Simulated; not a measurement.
Infrared modes and screening in SnO2 (I4/m)

Perturbation theory with PBEsol in a plane-wave code on the PBEsol cell, ground state and force constants on a 6×6×6 mesh. (Simulation; spin polarisation is off.)

Space group I4/m (No. 87), tetragonal; conventional cell a = 10.683 Å, c = 3.197 Å, 15.20 Å³ an atom. Sn is surrounded by 6 O at 2.05–2.12 Å; O is surrounded by 3 Sn at 2.05–2.08 Å; O is surrounded by 3 Sn at 2.08–2.12 Å.

```yaml
crystal:
  lattice:
    - [-5.34126, 5.34126, 1.59850]
    - [5.34126, -5.34126, 1.59850]
    - [5.34126, 5.34126, -1.59850]
  atoms:
    - { symbol: Sn, position: [0.34922, 0.16597, 0.51519] }
    - { symbol: Sn, position: [0.83403, 0.34922, 0.18324] }
    - { symbol: Sn, position: [0.16597, 0.65078, 0.81676] }
    - { symbol: Sn, position: [0.65078, 0.83403, 0.48481] }
    - { symbol: O, position: [0.16026, 0.45883, 0.61909] }
    - { symbol: O, position: [0.54117, 0.16026, 0.70143] }
    - { symbol: O, position: [0.45883, 0.83974, 0.29857] }
    - { symbol: O, position: [0.83974, 0.54117, 0.38091] }
    - { symbol: O, position: [0.84407, 0.79081, 0.63488] }
    - { symbol: O, position: [0.20919, 0.84407, 0.05326] }
    - { symbol: O, position: [0.15593, 0.20919, 0.36512] }
    - { symbol: O, position: [0.79081, 0.15593, 0.94674] }
```

Optical modes without the longitudinal term:
```json
{"ω (cm⁻¹)": "84", "degeneracy": "1", "IR intensity, summed over the level ((D/Å)²/amu)": "0.00"}
{"ω (cm⁻¹)": "98", "degeneracy": "1", "IR intensity, summed over the level ((D/Å)²/amu)": "0.00"}
{"ω (cm⁻¹)": "129", "degeneracy": "1", "IR intensity, summed over the level ((D/Å)²/amu)": "0.00"}
{"ω (cm⁻¹)": "139", "degeneracy": "2", "IR intensity, summed over the level ((D/Å)²/amu)": "0.00"}
{"ω (cm⁻¹)": "180", "degeneracy": "2", "IR intensity, summed over the level ((D/Å)²/amu)": "0.21"}
{"ω (cm⁻¹)": "197", "degeneracy": "1", "IR intensity, summed over the level ((D/Å)²/amu)": "0.00"}
{"ω (cm⁻¹)": "224", "degeneracy": "2", "IR intensity, summed over the level ((D/Å)²/amu)": "14.88"}
{"ω (cm⁻¹)": "244", "degeneracy": "1", "IR intensity, summed over the level ((D/Å)²/amu)": "0.00"}
{"ω (cm⁻¹)": "255", "degeneracy": "1", "IR intensity, summed over the level ((D/Å)²/amu)": "0.00"}
{"ω (cm⁻¹)": "317", "degeneracy": "1", "IR intensity, summed over the level ((D/Å)²/amu)": "0.00"}
{"ω (cm⁻¹)": "405", "degeneracy": "1", "IR intensity, summed over the level ((D/Å)²/amu)": "0.00"}
{"ω (cm⁻¹)": "409", "degeneracy": "1", "IR intensity, summed over the level ((D/Å)²/amu)": "1.78"}
{"ω (cm⁻¹)": "426", "degeneracy": "1", "IR intensity, summed over the level ((D/Å)²/amu)": "73.04"}
{"ω (cm⁻¹)": "428", "degeneracy": "2", "IR intensity, summed over the level ((D/Å)²/amu)": "62.68"}
{"ω (cm⁻¹)": "430", "degeneracy": "2", "IR intensity, summed over the level ((D/Å)²/amu)": "0.00"}
{"ω (cm⁻¹)": "453", "degeneracy": "1", "IR intensity, summed over the level ((D/Å)²/amu)": "0.00"}
{"ω (cm⁻¹)": "472", "degeneracy": "1", "IR intensity, summed over the level ((D/Å)²/amu)": "0.00"}
{"ω (cm⁻¹)": "480", "degeneracy": "1", "IR intensity, summed over the level ((D/Å)²/amu)": "0.00"}
{"ω (cm⁻¹)": "483", "degeneracy": "1", "IR intensity, summed over the level ((D/Å)²/amu)": "0.00"}
{"ω (cm⁻¹)": "501", "degeneracy": "1", "IR intensity, summed over the level ((D/Å)²/amu)": "0.00"}
{"ω (cm⁻¹)": "511", "degeneracy": "2", "IR intensity, summed over the level ((D/Å)²/amu)": "19.93"}
{"ω (cm⁻¹)": "516", "degeneracy": "2", "IR intensity, summed over the level ((D/Å)²/amu)": "0.00"}
{"ω (cm⁻¹)": "605", "degeneracy": "1", "IR intensity, summed over the level ((D/Å)²/amu)": "0.00"}
{"ω (cm⁻¹)": "676", "degeneracy": "2", "IR intensity, summed over the level ((D/Å)²/amu)": "15.07"}
{"ω (cm⁻¹)": "717", "degeneracy": "1", "IR intensity, summed over the level ((D/Å)²/amu)": "0.00"}
```

The zone-centre optical frequencies run from 84 to 717 cm⁻¹, none imaginary (the rest of the zone wasn't tested). The long-range field leaves the highest mode where it is. By the program's warning the force constants, and with them frequencies and ε⁰, aren't converged on this mesh. Of the real levels 7 are infrared active, the strongest at 426 cm⁻¹.

The electronic dielectric tensor ε∞ is 3.54 along x and y, 4.12 along z. With the ions relaxed, ε⁰ is 8.0 along x and y, 9.0 along z. Born charges, averaged over directions: Sn +3.92, O -2.07 to -1.85 e. The program notes that the ground state's band table doesn't vouch for all the bands that the response reads.

Wall-clock times: PBE band structure (12 atoms), 24 s; PBEsol relaxation (12 atoms), 60 s; PBE relaxation (12 atoms), 90 s; PBEsol phonon run, 3.8 min. They ran on one NVIDIA H100 GPU, with 2 threads of AMD EPYC 7R13 (Zen 3). This isn't a like-for-like benchmark. The hosts were shared, and the program was a development build.
